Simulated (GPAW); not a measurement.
Crystal: SnSe2.

```
Sn Se
1.0
     3.81100    0.00000    0.00000
    -1.90550    3.30042    0.00000
     0.00000    0.00000    6.13600
Sn Se
1 2
Direct
  0.00000 0.00000 0.00000
  0.66667 0.33333 0.75100
  0.33333 0.66667 0.24900
```

* Program: GPAW 26.7.0
* Task: relaxation of cell and atoms
* Functional: MS2
* Potentials or basis: GPAW PAW data sets (gpaw-data 1.2.1)
* Cutoff: 600 eV
* Basis: pw
* k mesh: 6 × 6 × 3
* Occupations: fermi-dirac, width 0.05 eV
* Spin: no spin polarisation

At the start: pressure 2.5 GPa; volume 25.73 Å³/atom.

Problem. Where does the relaxation end?

Solution. Over 9 steps the energy falls by 13.0 meV/atom and the volume is 28.03 Å³/atom (+9.0 %); space group P-3m1 (No. 164, to 0.05 Å).

Step by step:
| step | energy change (eV) | largest force (eV/Å) | pressure (GPa) | volume (Å³) |
| --- | --- | --- | --- | --- |
| 1 | 0.0000 | 0.3514 | 2.50 | 77.18 |
| 2 | -0.0097 | 0.2333 | 1.85 | 77.62 |
| 3 | -0.0213 | 0.0705 | 0.22 | 78.87 |
| 4 | -0.0218 | 0.0839 | 0.13 | 78.98 |
| 5 | -0.0257 | 0.1542 | -0.36 | 79.98 |
| 6 | -0.0300 | 0.1746 | -0.62 | 81.18 |
| 7 | -0.0363 | 0.1228 | -0.55 | 82.86 |
| 8 | -0.0390 | 0.0285 | -0.18 | 83.98 |
| 9 | -0.0391 | 0.0008 | -0.05 | 84.10 |

Final structure:
```xyz
3
Lattice="3.8211 0.0000 0.0000 -1.9105 3.3091 0.0000 0.0000 0.0000 6.6514" Properties=species:S:1:pos:R:3 pbc="T T T"
Sn    0.0000    0.0000    0.0000
Se    1.9105    1.1030    5.0854
Se    0.0000    2.2061    1.5660
```

Caveat: the real-space grid changes only in steps as the cell moves; the PAW data sets were made with another functional, which shifts forces and pressure a little.

The MS2 cell relaxation behind this (3 atoms in its input) took 11 min (wall time) on one thread of Intel Xeon Platinum 8488C (Sapphire Rapids). The host was shared with other jobs.
